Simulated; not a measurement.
# TaSe2 (P6_3/mmc): equation of state

One table from this session's results is given with a row withheld; the runs are named, their logs left out.

Method: DFT PBE, scalar-relativistic, plane waves, PAW.

The runs add the D3(BJ) dispersion term to the functional named.

## The structure to begin with

Symmetry: P6_3/mmc, No. 194, hexagonal system. Conventional cell: a = 3.423 Å, b = 3.423 Å, c = 12.332 Å, α = 90.00°, β = 90.00°, γ = 120.00°. Ta (site symmetry -6m2) is surrounded by 6 Se at 2.59 Å. Se (site symmetry 3m) has 3 Ta at 2.59 Å as nearest neighbours.

As a file:

```xyz
6
Lattice="3.4233 0.0000 0.0000 -1.7117 2.9647 0.0000 0.0000 0.0000 12.3324" Properties=species:S:1:pos:R:3 pbc="T T T"
Ta    0.0000    0.0000    3.0831
Ta    0.0000    0.0000    9.2493
Se    0.0000    1.9765    4.7624
Se    1.7117    0.9882   10.9285
Se    1.7117    0.9882    7.5700
Se    0.0000    1.9765    1.4038
```

An earlier run at PBE left this cell at 20.860 Å³/atom and 0.00 GPa (10×10×4 mesh).

Volume factors to run: 0.980, 1.020, 0.960, 1.040.

Set-up of the first run:

input.yaml reads:

```yaml
crystal:
  lattice:
    - [3.4003499194, 0.0, 0.0]
    - [-1.7001749597, 2.944789412, 0.0]
    - [0.0, 0.0, 12.2495872251]
  atoms:
    - { symbol: Ta, position: [0.0, 0.0, 0.25] }
    - { symbol: Ta, position: [0.0, 0.0, 0.75] }
    - { symbol: Se, position: [0.3333333333, 0.6666666667, 0.3861682536] }
    - { symbol: Se, position: [0.6666666667, 0.3333333333, 0.8861682536] }
    - { symbol: Se, position: [0.6666666667, 0.3333333333, 0.6138317464] }
    - { symbol: Se, position: [0.3333333333, 0.6666666667, 0.1138317464] }
basis:
  ecutwfc: 420
  ecutrho_ratio: 4
kpoints:
  mp_grid: { grid: [10, 10, 4] }
hamiltonian:
  xc: pbe
  dispersion: d3bj
scf:
  occupations: { method: gaussian, width: 0.05 }
output:
  forces: true
  stress: true
  eigenvalues: true
relax:
  f_tol: 0.01
  max_steps: 40
  cell: { stress_tol: 0.1, fix: [volume] }
```

On the command line:

```bash
$ dft run input.yaml --threads 4 --pin off --max-ram 10240MiB --backend cpu --events-out ev --progress --plain --runs-dir out
```

Among the steps run: At 0.980 of the relaxed volume; Volume × 1.020; Scaling the volume by 0.960; Volume × 1.040.

One of the session's tables, all rows but one given; the rest of the session is left out.

It belongs to the step «Energy and pressure against volume». 

```
volume (Å³/atom)  energy (meV/atom)  pressure (GPa)
          20.026               5.45            2.23
          20.443               1.23            1.03
          20.860               0.00            0.00
          21.278                  ?               ?
          21.695               3.65           -1.27
```

Q: Estimate the row for volume (Å³/atom) = 21.278 from the others.

Worked estimate for «energy (meV/atom)». A straight line through the neighbours (20.860, 0.00) and (21.695, 3.65) gives 0.00 + (3.65 − 0.00) × (21.278 − 20.860) / (21.695 − 20.860) = 1.83; a parabola fitted to 3 rows on both sides gives 0.81.

As computed: energy (meV/atom): 1.05; pressure (GPa): -0.70. In «energy (meV/atom)» the line misses by +0.78 and the parabola by -0.24.

Wall time of the runs with 6 atoms in the input, where recorded: PBE+D3(BJ) fixed-volume relaxation (4 runs), 32 to 44 s each; PBE+D3(BJ) single point, 57 s. They ran on 4 threads of AMD EPYC (Zen 3). Each time covers all that its run computed. The hosts were shared, and the program was a development build.
